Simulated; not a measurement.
# SrCoO3 (Pm-3m): one cell, many starting occupations (series 2), part 2 of 2

Task: map the metastable states of SrCoO3 (Pm-3m) by varying the start. Cell and atoms stay fixed.

DFT PBE+U (U_eff = 6 eV on Co d), plane waves, PAW. The steps go on from the part before.

### Step 4. Random orbitals: fully mixed, one electron fewer

File input.yaml:

```yaml
crystal:
  lattice:
    - [3.82890015, 0.0, 0.0]
    - [0.0, 3.82890015, 0.0]
    - [0.0, 0.0, 3.82890015]
  atoms:
    - { symbol: Sr, position: [0.0, 0.0, 0.0] }
    - { symbol: Co, position: [0.5, 0.5, 0.5], spin: 4.0 }
    - { symbol: O, position: [0.5, 0.5, 0.0] }
    - { symbol: O, position: [0.0, 0.5, 0.5] }
    - { symbol: O, position: [0.5, 0.0, 0.5] }
basis:
  ecutwfc: 420
  ecutrho_ratio: 4
kpoints:
  mp_grid: { grid: [5, 5, 5] }
hamiltonian:
  xc: pbe
  hubbard:
    sites:
      - { site: 1, l: d, u_eff: 6.0, starting_ns: [{ spin: up, occupation_matrix: s1up }, { spin: down, occupation_matrix: s1down }] }
    occupation_matrices:
      s1up:
        matrix:
          - [0.83289, 0.24897, 0.00722, -0.18041, -0.1299]
          - [0.24897, 0.51793, -0.0131, 0.32759, 0.23586]
          - [0.00722, -0.0131, 0.96962, 0.0095, 0.00684]
          - [-0.18041, 0.32759, 0.0095, 0.73262, -0.17091]
          - [-0.1299, 0.23586, 0.00684, -0.17091, 0.84694]
      s1down:
        matrix:
          - [0.02, 0.0, 0.0, 0.0, 0.0]
          - [0.0, 0.02, 0.0, 0.0, 0.0]
          - [0.0, 0.0, 0.02, 0.0, 0.0]
          - [0.0, 0.0, 0.0, 0.02, 0.0]
          - [0.0, 0.0, 0.0, 0.0, 0.02]
    ns_hold: { iters: 5 }
scf:
  occupations: { method: gaussian, width: 0.05 }
  lower_state_search: "off"
  max_iter: 150
output:
  forces: true
  stress: true
  eigenvalues: true
  populations: true
  hubbard: { sites: [{ site: 1, l: d }] }
magnetization:
  spin_polarized: true
```

The typed matrices are held for 5 cycles.

The run is started by

```sh
$ dft run input.yaml --threads 4 --pin off --max-ram 6144MiB --backend cpu --events-out ev --progress --plain --runs-dir out
```

The log of the run:

```text
Warning: crystal.symmetry: narrowed to the stabiliser of the occupation matrices — unitary ops 48 → 2; lowered by the specified shell (site 1, l: d); largest admitted image defect 4.4e-16, smallest excluded 2.2e-1 — at a splitting's scale: the group the occupation matrices' own texture admits
Warning: RAYON_NUM_THREADS=4 ignored (pool sized by the plan → 4); use --threads N
Sr: projections on atomic orbitals take those of the free atom [Ar 3d10] 4s2 4p6 5s2, of charge +0.00 (hamiltonian.pseudopotentials.projection_atoms); the dataset's partial waves leave at most 2.8e-6 of an orbital's norm unspanned inside its sphere
Co: projections on atomic orbitals take those of the free atom [Ne] 3s2 3p6 3d7 4s2, of charge +0.00 (hamiltonian.pseudopotentials.projection_atoms); the dataset's partial waves leave at most 1.4e-6 of an orbital's norm unspanned inside its sphere
O: projections on atomic orbitals take those of the free atom [He] 2s2 2p4, of charge +0.00 (hamiltonian.pseudopotentials.projection_atoms); the dataset's partial waves leave at most 1.9e-8 of an orbital's norm unspanned inside its sphere
Engine: dft, x86_64-unknown-linux-gnu
Pseudopotentials: kind: paw
Pseudopotential: Sr, paw, valence charge 10, recommended cutoff 420 eV (normal), Sr.paw
Pseudopotential: Co, paw, valence charge 17, recommended cutoff 420 eV (normal), Co.paw
Pseudopotential: O, paw, valence charge 6, recommended cutoff 420 eV (normal), O.paw
Functional definition: PBE
  parameter kappa = 0.804
  parameter beta = 0.06672455060314922
  exchange = pbe_x(kappa = kappa, mu = beta*pi^2/3)
  correlation = pbe_c(beta = beta)
Crystal: 5 atoms, lattice volume = 56.134 Å³
Basis set: ecut = 420 eV, 1045 PW (Γ), exchange–correlation on 54×54×54 points (8 copies of the dense FFT grid, shifted against one another)
Bands: 30, of which v1, the nominal top of the filled ones, is band 23 counted from 1 (22 counted from 0)
Symmetry: 2 space group operations
k-points: 63 of 125
Non-local potential: Sr, projectors of the file, l = 0: 3, l = 1: 2, l = 2: 2
Non-local potential: Co, projectors of the file, l = 0: 3, l = 1: 2, l = 2: 3, l = 3: 1
Non-local potential: O, projectors of the file, l = 0: 2, l = 1: 2, l = 2: 1
PAW form: soft (Blöchl's): semilocal exchange-correlation on the pseudo side does not see the compensation charge
PAW one-centre angular grid: Sr, 110 points (default); XC on 64 Gauss nodes
PAW one-centre angular grid: Co, 590 points (default); XC on 64 Gauss nodes
PAW one-centre angular grid: O, 110 points (default); XC on 64 Gauss nodes
Initial density: superposition of atomic densities (chi_scale 0.1, normalization cell, long waves kept (reshape's long-wave potential 0.00 eV rms))
Starting moments: Σ|m| = 4 μB on 1 of 5 sites
Initial wavefunctions: pseudopotential atomic-orbital guess
Functional: x = pbe(κ = 0.804, μ = 0.2195149727645171), c = pbe(β = 0.06672455060314922)
SCF iter   1: F=—  HF=-10365.553779 eV  |F-HF|=—  |Δ(HF+E_count)|=         —  Δρ=1.01e-1 (↑3.46e-2 ↓1.01e-1)  dr2=8.25e0  dr2_m=1.11e0  M=4.608 μB ∫|m|=4.608 μB  β_m=1.00  ethr=3.10e-3  ⟨swp⟩=7.0  Hψ=18375  notcnv=0
preconditioner: auto → Kerker (q_TF=auto, 2.630 Å⁻¹)  [metal: Δε(μ)=0.020 eV  Ē_g=13.724 eV  σ=0.050 eV  W_gap=0.21  n_scr=18 (ndim 8)  ℏωp=29.3 eV  f_vac=0.000  D(μ)=3.44/eV (n_scr^D=32)]
spin=Collinear: Kerker preconditioning applied to the charge; magnetization (m = ρ↑ − ρ↓) channel mixes plain (no charge-response kernel on spin).
SCF iter   2: F=—  HF=-10364.658888 eV  |F-HF|=—  |Δ(HF+E_count)|=   8.95e-1  Δρ=4.04e-2 (↑4.04e-2 ↓3.36e-2)  dr2=1.82e0  dr2_m=4.14e-1  M=4.202 μB ∫|m|=4.202 μB  β_m=0.30  ethr=3.10e-3  ⟨swp⟩=2.4  Hψ=7668  notcnv=0  defer=350
SCF iter   3: F=—  HF=-10364.671188 eV  |F-HF|=—  |Δ(HF+E_count)|=   1.23e-2  Δρ=2.83e-2 (↑2.83e-2 ↓1.56e-2)  dr2=1.43e0  dr2_m=8.48e-2  M=4.446 μB ∫|m|=4.446 μB  β_m=0.30  ethr=3.10e-3  ⟨swp⟩=2.0  Hψ=4389  notcnv=0  defer=355
SCF iter   4: F=—  HF=-10364.451723 eV  |F-HF|=—  |Δ(HF+E_count)|=   2.19e-1  Δρ=6.08e-2 (↑1.61e-2 ↓6.08e-2)  dr2=9.18e-1  dr2_m=6.85e-1  M=4.167 μB ∫|m|=4.168 μB  β_m=0.30  ethr=3.10e-3  ⟨swp⟩=2.7  Hψ=6389  notcnv=0  defer=355
SCF iter   5: F=—  HF=-10364.508889 eV  |F-HF|=—  |Δ(HF+E_count)|=   5.72e-2  Δρ=1.54e-2 (↑1.54e-2 ↓7.35e-3)  dr2=9.25e-2  dr2_m=5.32e-2  M=4.330 μB ∫|m|=4.331 μB  β_m=0.30  ethr=2.04e-3  ⟨swp⟩=2.1  Hψ=6139  notcnv=0  defer=334
SCF iter   6: F=—  HF=-10364.545250 eV  |F-HF|=—  |Δ(HF+E_count)|=   3.64e-2  Δρ=2.61e-2 (↑1.25e-2 ↓2.61e-2)  dr2=1.20e-1  dr2_m=1.84e-1  M=4.174 μB ∫|m|=4.176 μB  β_m=0.30  ethr=2.06e-4  ⟨swp⟩=2.2  Hψ=6487  notcnv=0  defer=342
Mixer restart at iter 6: flushing history
SCF iter   7: F=—  HF=-10366.826761 eV  |F-HF|=—  |Δ(HF+E_count)|=         —  Δρ=4.57e-2 (↑1.11e-2 ↓4.57e-2)  dr2=6.98e-1  dr2_m=4.01e-1  M=4.159 μB ∫|m|=4.161 μB  β_m=0.30  ethr=2.06e-4  ⟨swp⟩=2.0  Hψ=6051  notcnv=0  defer=347
SCF iter   8: F=—  HF=-10368.038641 eV  |F-HF|=—  |Δ(HF+E_count)|=    1.21e0  Δρ=3.06e-2 (↑1.29e-2 ↓3.06e-2)  dr2=3.00e-1  dr2_m=2.29e-1  M=4.153 μB ∫|m|=4.156 μB  β_m=0.30  ethr=2.06e-4  ⟨swp⟩=2.6  Hψ=7883  notcnv=0  defer=347
SCF iter   9: F=—  HF=-10368.657272 eV  |F-HF|=—  |Δ(HF+E_count)|=   6.19e-1  Δρ=1.88e-2 (↑1.88e-2 ↓1.18e-2)  dr2=2.34e-1  dr2_m=1.66e-2  M=4.168 μB ∫|m|=4.175 μB  β_m=1.00  ethr=2.06e-4  ⟨swp⟩=2.7  Hψ=7358  notcnv=0  defer=347
[... 7 lines left out ...]
spin-set hold released at iteration 15 (site moments' squared step at or under half its running peak, from the soft ceiling on): the magnetisation degrees of freedom join the quasi-Newton model from the next iteration; the mixer history was flushed
[... 37 lines left out ...]
SCF iter  53: F=—  HF=-10370.217608 eV  |F-HF|=—  |Δ(HF+E_count)|=   8.72e-3  Δρ=1.14e-3 (↑1.89e-4 ↓1.14e-3)  dr2=1.74e-4  dr2_m=1.76e-4  M=1.000 μB ∫|m|=3.282 μB  β_m=0.89  ethr=1.88e-8  ⟨swp⟩=3.5  Hψ=10084  notcnv=0  defer=231
SCF iter  54: F=—  HF=-10370.218288 eV  |F-HF|=—  |Δ(HF+E_count)|=   6.80e-4  Δρ=9.09e-4 (↑4.68e-4 ↓9.09e-4)  dr2=3.50e-4  dr2_m=1.08e-4  M=1.000 μB ∫|m|=3.281 μB  β_m=0.95  ethr=1.88e-8  ⟨swp⟩=3.1  Hψ=8758  notcnv=0  defer=231
SCF iter  55: F=—  HF=-10370.218036 eV  |F-HF|=—  |Δ(HF+E_count)|=   2.52e-4  Δρ=1.03e-3 (↑1.55e-4 ↓1.03e-3)  dr2=1.33e-4  dr2_m=1.43e-4  M=1.000 μB ∫|m|=3.282 μB  β_m=0.97  ethr=1.88e-8  ⟨swp⟩=3.1  Hψ=8698  notcnv=0  defer=231
SCF iter  56: F=—  HF=-10370.218631 eV  |F-HF|=—  |Δ(HF+E_count)|=   5.96e-4  Δρ=6.64e-4 (↑1.83e-4 ↓6.64e-4)  dr2=1.15e-4  dr2_m=5.62e-5  M=1.000 μB ∫|m|=3.275 μB  ethr=1.88e-8  ⟨swp⟩=8.7  Hψ=19115  notcnv=0
Mixer restart at iter 56: flushing history
iteration 56: the SCF's residuals had fallen too slowly under its mixing. It goes on by minimising its free energy, and can end on another state than longer mixing would; under `scf.algorithm: density_mixing` no SCF does so, but by `scf.convergence.dm_fallback`
SCF iter  57: F=—  HF=-10370.218926 eV  |F-HF|=—  |Δ(HF+E_count)|=   2.95e-4  Δρ=1.38e-4 (↑1.38e-4 ↓1.15e-4)  dr2=1.93e-5  dr2_m=3.41e-6  M=1.000 μB ∫|m|=3.276 μB  ethr=1.88e-8  ⟨swp⟩=2.7  Hψ=18432  notcnv=0
SCF iter  58: F=—  HF=-10370.219065 eV  |F-HF|=—  |Δ(HF+E_count)|=   1.39e-4  Δρ=4.72e-5 (↑4.49e-5 ↓4.72e-5)  dr2=1.77e-6  dr2_m=3.76e-7  M=1.000 μB ∫|m|=3.277 μB  ethr=1.88e-8  ⟨swp⟩=3.0  Hψ=14192  notcnv=0
SCF iter  59: F=—  HF=-10370.219079 eV  |F-HF|=—  |Δ(HF+E_count)|=   1.43e-5  Δρ=1.02e-5 (↑1.02e-5 ↓7.72e-6)  dr2=1.23e-7  dr2_m=8.97e-9  M=1.000 μB ∫|m|=3.277 μB  ethr=3.94e-9  ⟨swp⟩=2.3  Hψ=13592  notcnv=0
SCF iter  60: F=-10370.219079 eV  HF=-10370.219079 eV  |F-HF|=5.26e-10  |Δ(HF+E_count)|=   3.87e-9  Δρ=1.19e-6 (↑1.19e-6 ↓9.38e-7)  dr2=9.70e-10  dr2_m=3.12e-10  M=1.000 μB ∫|m|=3.277 μB  ethr=2.22e-10  ⟨swp⟩=2.9  Hψ=11919  notcnv=0
SCF iter  61: F=-10370.219079 eV  HF=-10370.219079 eV  |F-HF|=5.24e-10  |Δ(HF+E_count)|=    0.00e0  Δρ=1.19e-6 (↑1.19e-6 ↓9.41e-7)  dr2=9.74e-10  dr2_m=3.14e-10  M=1.000 μB ∫|m|=3.277 μB  ethr=2.16e-12  ⟨swp⟩=1.1  Hψ=12184  notcnv=0
WARN: hamiltonian.hubbard: on 2 of 2 specified blocks the occupation matrix of this SCF's result fails the test of the specified filling. At site 1 ↑ (sites count from 0 in the list of atoms of the cell that this SCF solves) the least filled combination of the orbitals specified full has occupation 0.806, and the fullest combination of the orbitals specified empty has occupation 0.923; the filling counts as kept where the first is at least 0.75 and exceeds the second by more than 0.25. The same holds at site 1 ↓. The state of this SCF's result may not hold the specified filling, though these bounds can also misjudge a state that does. This warning does not say which state is lower in energy, or whether the specified filling is a self-consistent state at all; see hamiltonian.hubbard.sites[].starting_ns, Limitations, and scf.initial_density.shell_occupations in the input reference
SCF 1 converged in 61 iterations: F = -10370.219079 eV  dr2 = 9.74e-10
SCF converged after 61 iterations
Stability not told: the SCF's own minimisation came to no verdict on its close; the lowest value that the minimisation read is 2.8e-2 (residual 8.2e-4): no lower mode is shown, and none is ruled out
Magnetization: 1.0000 μB (23.0000 up, 22.0000 down)
Absolute magnetization: 3.2744 μB (∫|ρ↑−ρ↓|, with the PAW one-centre terms)
Spin contamination: 0.9628 ħ² per cell (⟨S²⟩ above its minimum at these occupations)
Per-site moments (μB) at R_I (Å): [(0.00854629970276281, 1.1168195199773654), (1.9476806107733518, 0.7897106559375), (-0.34493858764051416, 0.7897106559375), (-0.3449377137031844, 0.7897106559375), (-0.3449360630914526, 0.7897106559375)]
Free energy (F): -10370.219079 eV
Harris-Foulkes:  -10370.219079 eV  (|F-HF|=5.24e-10)
Internal energy: -10370.217385 eV  (E = F + TS)
E sigma→0 (E₀):  -10370.218232 eV
Entropy (-TS):   -0.001695 eV (-0.339 meV/atom)
Fermi energy:    9.939918 eV
--- Per-component energies (eV) ---
  E_band       = -409.322402
  E_kinetic    = 1217.539814
  E_local      = -5370.597962  (includes V_loc(G=0)·N_el)
  E_nonlocal   = 801.571063
  E_hartree    = 2117.069156
  E_xc         = -553.292475
  E_vxc        = -649.206206  (∫ρ·V_xc dr)
  E_hubbard    = 2.232696  (on-site DFT+U / exact-exchange correction)
  E_vhub       = -16.876224  (the Hubbard potential's part of the band-sum identity)
  E_paw        = -4679.106841  (= ΣΔE_a)
  E_vpaw       = -625.897638  (= ΣTr[D̂ρ^β])
  E_aug_tail   = 0.007216  (compensation charges beyond the density's cutoff)
  E_ewald      = -3905.640052
  E_smearing   = -0.001695  (= −TS)
  E_closure    = -0.000000  (closes the sum)
  Σ components = -10370.219079   (vs F -10370.219079, Δ=0.00e0)
--- Specified on-site occupations, and those of the state reported ---
  electrons in the specified blocks: 4.0000 specified, 7.1139 found
  site 1 (l=d) ↓: largest change of an orbital's occupation 0.9767; electrons 0.1000 specified, 2.5084 found; spectral distance 1.4090
  site 1 (l=d) ↑: largest change of an orbital's occupation 0.9118; electrons 3.9000 specified, 4.6055 found; spectral distance 0.8047
--- Forces (eV/Å), atoms counted from 1 ---
  atom   1  Sr     0.00000000     0.00000000     0.00000000
  atom   2  Co     0.00000000     0.00000000     0.00000000
  atom   3  O      0.00000000     0.00000000     0.00000000
  atom   4  O      0.00000000     0.00000000     0.00000000
  atom   5  O      0.00000000     0.00000000     0.00000000
  max |Σ_I F_I| component: 0.00e0 eV/Å
--- Stress (GPa, compression-positive) ---
        9.522244       0.065821      -0.065874
        0.065855       9.522330      -0.065818
       -0.065852      -0.065829       9.522362
  P = ⅓ Tr σ = 9.5223 GPa (95.223 kbar)
--- Band table (eV; the first three rows and the last of 126) ---
  k-point 0 ↑: bands = ["-86.4377", "-50.2915", "-49.3571", "-49.3571", "-22.0770", "-7.7099", "-6.2695", "-6.2695", "-4.1056", "-4.0890", "-4.0890", "3.8473", "5.2339", "5.2339", "6.3628", "6.4417", "6.4417", "6.8842", "6.8843", "9.1567", "9.1567", "9.2205", "9.9280", "9.9705", "9.9705", "15.9641", "15.9641", "17.0475", "18.5979", "18.6788"]
  k-point 1 ↑: bands = ["-86.4378", "-50.2916", "-49.3573", "-49.3571", "-22.0660", "-7.7082", "-6.3733", "-6.2529", "-4.0781", "-4.0665", "-3.8557", "3.7692", "4.8675", "5.0421", "5.1767", "6.4420", "6.5005", "6.8842", "7.8607", "8.8415", "9.1701", "9.2419", "9.8567", "9.9129", "9.9578", "16.6282", "16.6528", "17.9687", "18.7116", "19.1796"]
  k-point 2 ↑: bands = ["-86.4379", "-50.2917", "-49.3576", "-49.3571", "-22.0481", "-7.7773", "-6.3771", "-6.2259", "-4.0417", "-4.0296", "-3.5490", "3.6466", "3.6660", "4.7998", "5.1172", "6.4470", "6.4936", "6.8849", "7.8345", "8.3837", "9.3330", "9.3812", "9.6523", "9.8079", "10.3338", "17.7763", "17.9451", "18.8201", "20.1026", "20.1471"]
  k-point 62 ↓: bands = ["-83.8529", "-47.3828", "-47.0268", "-47.0263", "-22.0224", "-7.8519", "-7.0333", "-6.6736", "-4.1346", "-3.9043", "-3.7546", "4.5356", "4.9787", "5.6051", "6.2095", "6.2293", "7.2821", "8.3902", "8.7918", "8.9591", "9.3536", "9.3746", "13.3124", "13.9303", "14.7905", "18.3562", "18.4893", "19.0488", "19.5070", "19.8144"]
Occupation matrices written to <dir>
--- Löwdin populations: 5 sites ---
  site symbol       q [e]    m [muB]
     0     Sr      8.2986     0.0131
     1     Co     15.6494     2.1044
     2      O      6.9012    -0.3851
     3      O      6.9012    -0.3851
     4      O      6.9012    -0.3850
  spilling = 0.007744 (of n_electrons = 45.000000)
--- Occupation matrices: 1 shell (run DFT+U table (all-electron-ortho-atomic); ε = 8.41e-3) ---
  Co1 d_3D: site group Oh (m-3m)
  Co1 d_3D up     Tr n = 4.6055  λ = 0.806 0.806 0.997 0.997 0.998  [2× z2 0.50 (Eg 1.00) Eg(1.00) | 3× yz 0.33 (T2g 1.00) T2g(1.00)]
  Co1 d_3D dn     Tr n = 2.5084  λ = 0.096 0.209 0.209 0.997 0.997  [xy 0.33 (T2g 1.00) T2g(1.00) | 2× z2 0.48 (Eg 0.97) Eg(0.97) | 2× yz 0.32 (T2g 0.97) T2g(0.97)]
  specified occupation → Co1 d_3D up: matrix, ‖Δ‖_F = 0.9323, Tr Δ = -0.7055, displaced = 0.6144, d_λ = 0.8047; orbital distance = 1.0542
  specified occupation → Co1 d_3D dn: matrix, ‖Δ‖_F = 1.4090, Tr Δ = -2.4084, displaced = 1.2042, d_λ = 1.4090; orbital distance = 0.0000
  Tr n, λ and their labels are of the run-group-symmetrised matrices; stabiliser: 12 of 96 elements of G0×{1,Θ} (closed), max defect 8.9e-5 at τ = 1.8e-3
```

Wall time 16 s (4 threads of Intel Xeon 6975P-C (Granite Rapids), shared host); peak memory 0.92 GiB.

It ends with no gap, pressure 9.5 GPa, moments in spheres Co 1.95; O -0.34 μB, largest force component 0.00 eV/Å, 2 symmetry operations imposed. The program reports that the typed filling wasn't kept.

How the shells are filled (orbitals counted by the eigenvalues of the occupation matrices):

| shell | channel | electrons | over 0.8 | 0.2 to 0.8 | under 0.2 |
| --- | --- | --- | --- | --- | --- |
| Co 3d (atom 2) | up | 4.61 | 5 | 0 | 0 |
| Co 3d (atom 2) | down | 2.51 | 2 | 2 | 1 |

### Step 5. Random orbitals: drawn by pairs, second filling

File input.yaml:

```yaml
crystal:
  lattice:
    - [3.82890015, 0.0, 0.0]
    - [0.0, 3.82890015, 0.0]
    - [0.0, 0.0, 3.82890015]
  atoms:
    - { symbol: Sr, position: [0.0, 0.0, 0.0] }
    - { symbol: Co, position: [0.5, 0.5, 0.5], spin: 3.0 }
    - { symbol: O, position: [0.5, 0.5, 0.0] }
    - { symbol: O, position: [0.0, 0.5, 0.5] }
    - { symbol: O, position: [0.5, 0.0, 0.5] }
basis:
  ecutwfc: 420
  ecutrho_ratio: 4
kpoints:
  mp_grid: { grid: [5, 5, 5] }
hamiltonian:
  xc: pbe
  hubbard:
    sites:
      - { site: 1, l: d, u_eff: 6.0, starting_ns: [{ spin: up, occupation_matrix: s1up }, { spin: down, occupation_matrix: s1down }] }
    occupation_matrices:
      s1up:
        matrix:
          - [0.97, 0.0, 0.0, 0.0, 0.0]
          - [0.0, 0.97, 0.0, 0.0, 0.0]
          - [0.0, 0.0, 0.73413, 0.0, 0.41042]
          - [0.0, 0.0, 0.0, 0.97, 0.0]
          - [0.0, 0.0, 0.41042, 0.0, 0.25587]
      s1down:
        matrix:
          - [0.25587, 0.0, 0.0, 0.41042, 0.0]
          - [0.0, 0.02, 0.0, 0.0, 0.0]
          - [0.0, 0.0, 0.02, 0.0, 0.0]
          - [0.41042, 0.0, 0.0, 0.73413, 0.0]
          - [0.0, 0.0, 0.0, 0.0, 0.02]
    ns_hold: { iters: 12 }
scf:
  occupations: { method: gaussian, width: 0.05 }
  lower_state_search: "off"
  max_iter: 150
output:
  forces: true
  stress: true
  eigenvalues: true
  populations: true
  hubbard: { sites: [{ site: 1, l: d }] }
magnetization:
  spin_polarized: true
```

The typed matrices put 0.97 on the chosen orbitals and 0.02 on the others, and are held for 12 cycles.

The run is started by

```sh
$ dft run input.yaml --threads 4 --pin off --max-ram 6144MiB --backend cpu --events-out ev --progress --plain --runs-dir out
```

The log of the run (excerpt; [...] marks lines left out):

```text
Warning: crystal.symmetry: narrowed to the stabiliser of the occupation matrices — unitary ops 48 → 4; lowered by the specified shell (site 1, l: d); largest admitted image defect 4.4e-16, smallest excluded 4.8e-1 — at a splitting's scale: the group the occupation matrices' own texture admits
Warning: RAYON_NUM_THREADS=4 ignored (pool sized by the plan → 4); use --threads N
Sr: projections on atomic orbitals take those of the free atom [Ar 3d10] 4s2 4p6 5s2, of charge +0.00 (hamiltonian.pseudopotentials.projection_atoms); the dataset's partial waves leave at most 2.8e-6 of an orbital's norm unspanned inside its sphere
Co: projections on atomic orbitals take those of the free atom [Ne] 3s2 3p6 3d7 4s2, of charge +0.00 (hamiltonian.pseudopotentials.projection_atoms); the dataset's partial waves leave at most 1.4e-6 of an orbital's norm unspanned inside its sphere
O: projections on atomic orbitals take those of the free atom [He] 2s2 2p4, of charge +0.00 (hamiltonian.pseudopotentials.projection_atoms); the dataset's partial waves leave at most 1.9e-8 of an orbital's norm unspanned inside its sphere
[...]
[... 1 set-up line as earlier in the session ...]
[...]
WARN: hamiltonian.hubbard: on 2 of 2 specified blocks the occupation matrix of this SCF's result fails the test of the specified filling. At site 1 ↑ (sites count from 0 in the list of atoms of the cell that this SCF solves) the least filled combination of the orbitals specified full has [...]
       13.367853       0.000000      -0.000036
        0.000000      13.367910       0.000000
        0.000027       0.000000      13.367817
  P = ⅓ Tr σ = 13.3679 GPa (133.679 kbar)
--- Band table (eV; the first three rows and the last of 78) ---
[...]
Occupation matrices written to <dir>
--- Löwdin populations: 5 sites ---
  site symbol       q [e]    m [muB]
     0     Sr      8.2971     0.0066
     1     Co     15.4077     2.8574
     2      O      6.9704     0.3441
     3      O      6.9704     0.3441
     4      O      6.9704     0.3441
  spilling = 0.008532 (of n_electrons = 45.000000)
--- Occupation matrices: 1 shell (run DFT+U table (all-electron-ortho-atomic); ε = 3.84e-3) ---
  Co1 d_3D: site group Oh (m-3m)
  Co1 d_3D up     Tr n = 4.8689  λ = 0.937 0.937 0.998 0.998 0.998  [2× z2 0.50 (Eg 1.00) Eg(1.00) | 3× xz 0.33 (T2g 1.00) T2g(1.00)]
  Co1 d_3D dn     Tr n = 1.9806  λ = 0.181 0.181 0.181 0.719 0.719  [3× yz 0.33 (T2g 1.00) T2g(1.00) | 2× z2 0.50 (Eg 1.00) Eg(1.00)]
  specified occupation → Co1 d_3D up: matrix, ‖Δ‖_F = 0.9801, Tr Δ = -0.9689, displaced = 0.5501, d_λ = 0.9191; orbital distance = 1.2247
  specified occupation → Co1 d_3D dn: matrix, ‖Δ‖_F = 0.7932, Tr Δ = -0.9306, displaced = 0.7165, d_λ = 0.7932; orbital distance = 0.7071
  Tr n, λ and their labels are of the run-group-symmetrised matrices; stabiliser: 48 of 96 elements of G0×{1,Θ} (closed), max defect 5.3e-4 at τ = 8.1e-4
```

It took 4.3 s on 4 threads of Intel Xeon 6975P-C (Granite Rapids), shared host; peak memory 0.56 GiB.

It ends with no gap, pressure 13.4 GPa, moments in spheres Co 2.79; O 0.26 μB, largest force component 0.00 eV/Å, 4 symmetry operations imposed. The program reports that the typed filling wasn't kept.

The shells' filling, with natural orbitals sorted by occupation:

| shell | channel | electrons | over 0.8 | 0.2 to 0.8 | under 0.2 |
| --- | --- | --- | --- | --- | --- |
| Co 3d (atom 2) | up | 4.87 | 5 | 0 | 0 |
| Co 3d (atom 2) | down | 1.98 | 0 | 2 | 3 |

### Step 6. All runs side by side

The summary covers parts 1 to 2.

Energies count from the lowest free state and have the smearing extrapolated to zero.

| start | energy (meV/atom) | gap (eV) | pressure (GPa) | largest moment (μB) | SCF cycles | time |
| --- | --- | --- | --- | --- | --- | --- |
| from atoms, default search (earlier series) | 0.0 | metal | 9.5 | 1.95 | 82 | 12 s |
| random orbitals: fully mixed, one electron fewer | 0.0 | metal | 9.5 | 1.95 | 61 | 16 s |
| random orbitals: single harmonics, second filling | 58.3 | metal | 8.7 | 2.69 | 50 | 4.5 s |
| random orbitals: fully mixed, first filling | 157.6 | metal | 5.1 | 2.24 | 38 | 1.8 s |
| random orbitals: drawn by pairs, second filling | 185.8 | metal | 13.4 | 2.79 | 35 | 4.3 s |

The 5 free runs end at 4 energies more than 1 meV/atom apart (states closer than that can still differ), spread over 186 meV/atom; the lowest came from «from atoms, default search (earlier series)» and 1 more start. The run with the program's default settings reaches the lowest one found. The lowest state found need not be the ground state, and the geometry wasn't relaxed for any of them.
